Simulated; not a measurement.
# VN: eigenvalues along the path

```
V N
1.0
    -0.04128    2.04336    2.04336
     2.04336   -0.04128    2.04336
     2.04336    2.04336   -0.04128
V N
1 1
Cartesian
  0.0000 0.0000 0.0000
  2.0227 2.0227 2.0227
```

Atom numbers follow the list: V1, N2.

The cell is COD entry 9008765, as deposited and not checked against the literature; nothing was relaxed. The listed cell was then made from it by scaling, straining or moving an atom.

Computed with an electronic-structure code, DFT, PBE, all-electron LAPW, scalar-relativistic.

Numerical set-up: a Γ-centred 14×14×14 k mesh, Fermi–Dirac smearing of 0.08 eV, basis error target 1 meV/atom, spin-polarised from start moments V1 1.5 μB (the moments died away, and the run ended non-magnetic).

Path points, in fractions of the reciprocal vectors: Γ (0.000, 0.000, 0.000), T (0.500, 0.500, 0.500), H2 (0.255, 0.500, 0.745), H0 (-0.255, 0.255, 0.500), L (0.000, 0.000, 0.500), S0 (-0.378, 0.000, 0.378), S2 (0.000, 0.378, 0.622), F (0.000, 0.500, 0.500). Levels in eV from the Fermi level; bands 9 to 16, counted from the lowest band of the run. The gap is zero.

```
# k(1/Å) point b9 b10 b11 b12 b13 b14 b15 b16
0.000 Γ -17.93 -2.29 -2.29 -2.07 -1.62 -1.62 -1.33 -0.45
0.269 - -17.72 -3.23 -3.23 -3.20 -1.36 -1.36 -0.80 0.55
0.538 - -17.14 -5.02 -4.46 -4.46 -0.86 -0.86 -0.28 2.14
0.807 - -16.32 -6.83 -5.42 -5.42 -0.18 -0.18 0.34 3.60
1.076 - -15.50 -8.26 -6.03 -6.03 0.43 0.43 1.12 4.66
1.345 T -15.12 -8.85 -6.23 -6.23 0.68 0.68 1.58 5.07
1.554 - -15.17 -8.69 -6.22 -6.16 0.54 0.67 1.50 4.60
1.762 - -15.31 -8.24 -6.19 -5.98 0.28 0.59 1.37 3.86
1.971 - -15.48 -7.58 -6.17 -5.79 0.12 0.38 1.30 3.10
2.180 - -15.62 -6.83 -6.15 -5.76 0.12 0.20 1.26 2.46
2.389 H2 -15.69 -6.26 -6.15 -5.95 0.12 0.16 1.21 2.14
2.611 - -15.73 -6.40 -6.29 -5.46 -0.58 0.63 1.24 2.21
2.832 - -15.77 -6.49 -6.44 -4.93 -1.21 0.85 1.31 2.51
3.054 - -15.77 -6.49 -6.44 -4.93 -1.21 0.85 1.31 2.51
3.276 - -15.73 -6.40 -6.29 -5.46 -0.58 0.63 1.24 2.21
3.498 H0 -15.69 -6.26 -6.15 -5.95 0.12 0.16 1.21 2.14
3.716 - -15.68 -6.73 -6.13 -5.63 0.06 0.10 1.29 2.35
3.933 - -15.58 -7.49 -6.11 -5.51 0.04 0.15 1.36 2.97
4.151 - -15.44 -8.20 -6.11 -5.63 0.14 0.39 1.38 3.75
4.368 - -15.32 -8.69 -6.12 -5.79 0.35 0.58 1.43 4.53
4.586 L -15.28 -8.87 -6.13 -5.85 0.46 0.63 1.46 4.89
4.848 - -15.63 -8.32 -5.93 -5.66 0.25 0.42 1.07 4.50
5.110 - -16.40 -6.97 -5.34 -5.09 -0.28 -0.09 0.34 3.47
5.372 - -17.18 -5.23 -4.41 -4.18 -0.87 -0.68 -0.30 2.06
5.634 - -17.73 -3.46 -3.22 -3.01 -1.33 -1.14 -0.90 0.50
5.895 Γ -17.93 -2.29 -2.29 -2.07 -1.62 -1.62 -1.33 -0.45
6.217 - -17.64 -3.90 -3.50 -3.22 -1.29 -0.81 -0.74 0.26
6.539 - -16.87 -5.93 -4.86 -4.48 -0.85 0.00 0.18 1.18
6.861 - -16.00 -7.35 -5.57 -5.49 -0.25 0.60 0.89 1.87
7.183 - -15.59 -7.55 -6.16 -5.54 0.11 0.38 1.27 2.32
7.505 S0 -15.77 -6.50 -6.46 -4.85 -1.31 0.88 1.32 2.62
7.696 - -15.71 -6.77 -6.35 -5.15 -0.85 0.71 1.32 2.55
7.887 - -15.66 -6.93 -6.17 -5.49 -0.23 0.33 1.32 2.51
8.078 - -15.66 -6.93 -6.17 -5.49 -0.23 0.33 1.32 2.51
8.268 - -15.71 -6.77 -6.35 -5.15 -0.85 0.71 1.32 2.55
8.459 S2 -15.77 -6.50 -6.46 -4.85 -1.31 0.88 1.32 2.62
8.564 - -15.89 -6.56 -5.95 -4.52 -1.81 0.99 1.29 2.11
8.668 - -15.99 -6.60 -5.40 -4.18 -2.31 1.09 1.25 1.53
8.772 - -16.08 -6.63 -4.84 -3.85 -2.79 0.98 1.15 1.26
8.877 - -16.13 -6.64 -4.30 -3.61 -3.28 0.64 1.20 1.23
8.981 F -16.15 -6.65 -3.79 -3.77 -3.52 0.51 1.21 1.23
```

The run behind this (2 atoms in its input) took 1.9 min of wall time on one thread of Arm Neoverse V1, with a peak memory of 0.94 GiB. Command: `dft run input.yaml --threads 1 --pin off --max-ram 3072MiB --backend cpu --events-out ev --progress --plain --runs-dir out`. The host was shared, and the program was a development build.
